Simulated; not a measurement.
## TiO₂: no result

TiO₂ is taken as an experimental structure (space group I4_1/amd), 6 atoms in the cell. Source: COD entry 9008216; the sample's temperature and pressure aren't taken into account, and it need not be the stable phase.

These are results of DFT, PBE+U, PAW, plane waves, scalar-relativistic, not measurements.

```yaml
crystal:
  lattice:
    - [-1.902, 1.902, 4.807]
    - [1.902, -1.902, 4.807]
    - [1.902, 1.902, -4.807]
  atoms:
    - { symbol: Ti, position: [0.0, 0.0, 0.0], spin: 1.0 }
    - { symbol: Ti, position: [0.75, 0.25, 0.5], spin: 1.0 }
    - { symbol: O, position: [0.2076, 0.2076, 0.0] }
    - { symbol: O, position: [0.9576, 0.4576, 0.5] }
    - { symbol: O, position: [0.5424, 0.0424, 0.5] }
    - { symbol: O, position: [0.7924, 0.7924, 0.0] }
magnetization:
  spin_polarized: true
hamiltonian:
  xc: pbe
  pseudopotentials: { kind: paw }
  hubbard: { sites: [{ species: Ti, l: d, u_eff: 3.9 }] }
basis:
  ecutwfc: 420
kpoints:
  mp_grid: { grid: [6, 6, 7] }
scf:
  occupations: { method: fermi_dirac, width: 0.02 }
  lower_state_search: "off"
  algorithm: density_mixing
  max_iter: 60
  mixing: { algorithm: anderson, ndim: 1, beta: 0.2, preconditioner: kerker }
output:
  forces: true
  stress: true
```

The starting density is a sum of atomic densities.

Only one magnetic start was run, with no search, so the state need not be the lowest.

The run was started with:
```sh
dft run input.yaml --threads 2 --pin off --max-ram 5120MiB --backend cpu --events-out ev --progress --plain --runs-dir out
```

Time: 28 s on 2 threads of Arm Neoverse V2 (shared host), peak memory 0.53 GiB.

```json
{"iteration": "1", "Harris–Foulkes energy + 7272 (eV)": "0.7942", "largest residual (eV)": "5.88e+00", "M (μB)": "0.00", "absolute moment (μB)": "0.71"}
{"iteration": "2", "Harris–Foulkes energy + 7272 (eV)": "1.2160", "largest residual (eV)": "2.48e+00", "M (μB)": "0.00", "absolute moment (μB)": "0.70"}
{"iteration": "3", "Harris–Foulkes energy + 7272 (eV)": "1.2582", "largest residual (eV)": "1.25e+00", "M (μB)": "0.00", "absolute moment (μB)": "0.68"}
{"iteration": "4", "Harris–Foulkes energy + 7272 (eV)": "1.2153", "largest residual (eV)": "8.18e-01", "M (μB)": "0.00", "absolute moment (μB)": "0.58"}
{"iteration": "5", "Harris–Foulkes energy + 7272 (eV)": "1.1675", "largest residual (eV)": "5.99e-01", "M (μB)": "0.00", "absolute moment (μB)": "0.55"}
{"iteration": "6", "Harris–Foulkes energy + 7272 (eV)": "1.1292", "largest residual (eV)": "4.57e-01", "M (μB)": "0.00", "absolute moment (μB)": "0.47"}
{"iteration": "12", "Harris–Foulkes energy + 7272 (eV)": "1.0399", "largest residual (eV)": "1.19e-01", "M (μB)": "0.00", "absolute moment (μB)": "0.23"}
{"iteration": "17", "Harris–Foulkes energy + 7272 (eV)": "1.0232", "largest residual (eV)": "4.37e-02", "M (μB)": "0.00", "absolute moment (μB)": "0.13"}
{"iteration": "22", "Harris–Foulkes energy + 7272 (eV)": "1.0161", "largest residual (eV)": "1.71e-02", "M (μB)": "0.00", "absolute moment (μB)": "0.07"}
{"iteration": "28", "Harris–Foulkes energy + 7272 (eV)": "1.0120", "largest residual (eV)": "5.81e-03", "M (μB)": "0.00", "absolute moment (μB)": "0.04"}
{"iteration": "33", "Harris–Foulkes energy + 7272 (eV)": "1.0104", "largest residual (eV)": "2.43e-03", "M (μB)": "0.00", "absolute moment (μB)": "0.02"}
{"iteration": "39", "Harris–Foulkes energy + 7272 (eV)": "1.0095", "largest residual (eV)": "8.69e-04", "M (μB)": "0.00", "absolute moment (μB)": "0.01"}
{"iteration": "44", "Harris–Foulkes energy + 7272 (eV)": "1.0092", "largest residual (eV)": "3.73e-04", "M (μB)": "0.00", "absolute moment (μB)": "0.01"}
{"iteration": "49", "Harris–Foulkes energy + 7272 (eV)": "1.0090", "largest residual (eV)": "1.61e-04", "M (μB)": "0.00", "absolute moment (μB)": "0.00"}
{"iteration": "55", "Harris–Foulkes energy + 7272 (eV)": "1.0089", "largest residual (eV)": "5.90e-05", "M (μB)": "0.00", "absolute moment (μB)": "0.00"}
{"iteration": "56", "Harris–Foulkes energy + 7272 (eV)": "1.0089", "largest residual (eV)": "4.99e-05", "M (μB)": "0.00", "absolute moment (μB)": "0.00"}
{"iteration": "57", "Harris–Foulkes energy + 7272 (eV)": "1.0089", "largest residual (eV)": "4.22e-05", "M (μB)": "0.00", "absolute moment (μB)": "0.00"}
{"iteration": "58", "Harris–Foulkes energy + 7272 (eV)": "1.0089", "largest residual (eV)": "3.58e-05", "M (μB)": "0.00", "absolute moment (μB)": "0.00"}
{"iteration": "59", "Harris–Foulkes energy + 7272 (eV)": "1.0089", "largest residual (eV)": "3.03e-05", "M (μB)": "0.00", "absolute moment (μB)": "0.00"}
{"iteration": "60", "Harris–Foulkes energy + 7272 (eV)": "1.0089", "largest residual (eV)": "2.56e-05", "M (μB)": "0.00", "absolute moment (μB)": "0.00"}
```

The run ends with: did not converge after 60 iterations: dr2 = 2.56e-5 (threshold 1.00e-7), under the density mixer `anderson` [...]

Task: What is going wrong, and which changes make it converge?

Result: The residual is still falling at the end, but too slowly: by 5.4 decades in 60 iterations (from 5.9e+00 to 2.6e-05 eV); the run has run out of iterations. The setting at fault is “linear mixing, β 0.2, Kerker”: with the default settings (MSR1 mixing, preconditioner Resta) the same cell converges in 15 iterations, non-magnetic, a gap of 2.58 eV on the k-mesh. Kerker's filter damps long waves as a metal needs it; this cell has a gap, so the filter holds those waves back more than necessary. Changes that cure it: β raised to 0.5 (38 iterations); mixing history raised to 8 (21 iterations); iteration limit raised to 200 (96 iterations). No help: β lowered to 0.05 (still too slow, last residual 6e-02 eV).
